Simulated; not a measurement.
ZrSiRu: the relaxed cell by functional

The starting cell is an entry of the Crystallography Open Database (1972):

```
Zr Si Ru
1.0
     6.68380    0.00000    0.00000
    -3.34190    5.78834    0.00000
     0.00000    0.00000    3.67170
Zr Si Ru
3 3 3
Direct
  0.58000 0.00000 0.50000
  0.42000 0.42000 0.50000
  0.00000 0.58000 0.50000
  0.00000 0.00000 0.50000
  0.33333 0.66667 0.00000
  0.66667 0.33333 0.00000
  0.24800 0.00000 0.00000
  0.75200 0.75200 0.00000
  0.00000 0.24800 0.00000
```

Atoms and cell were relaxed at zero pressure with plane-wave PAW DFT (one set of PAW datasets, made under PBE, for all functionals; 420 eV, r2SCAN 500 eV; 6×6×9 Γ-centred mesh, fermi-dirac occupations of width 0.100 eV; no spin polarisation, no spin-orbit coupling, no dispersion correction), keeping the symmetry (P-62m, No. 189).

Problem. What cells and energies do LDA, PBEsol, PBE, r2SCAN give?

Solution. The relaxed conventional cells:

```tsv
functional	a (Å)	c (Å)	volume (Å³/atom)	formation energy (eV/atom)
LDA	6.599	3.649	15.29	-0.982
PBEsol	6.640	3.673	15.59	-0.984
PBE	6.704	3.709	16.04	-0.941
r2SCAN	6.681	3.696	15.88	-0.996
the entry	6.684	3.672	15.78	–
```

LDA gives the smallest volume and PBE the largest, 4.9 % more, the usual order, since LDA overbinds and PBE's gradient terms loosen the lattice. Against the entry's volume: LDA -3.1 %, PBEsol -1.2 %, PBE +1.6 %, r2SCAN +0.6 %; r2SCAN comes nearest. The formation energies span 0.06 eV an atom, lowest under r2SCAN.

Caveats: each relaxation keeps the start's symmetry, so a distorted cell may lie lower; computed cells are at 0 K with fixed nuclei, while the entry holds thermal expansion, often some tenths of a per cent in volume and more in soft crystals; formation energies are at zero smearing against the elements' usual phases under the same functional, gases as free molecules, uncorrected.

Run times: 5 timed runs behind this (inputs of 9 atoms) took 37 to 67 s of wall time each (median 44 s), on 4 threads of Intel Xeon Platinum 8375C (Ice Lake). Launch command: `dft run input.yaml --threads 4 --pin off --max-ram 10240MiB --backend cpu --events-out ev --progress --plain --runs-dir out`. The hosts were shared with other jobs. The program was a development build.
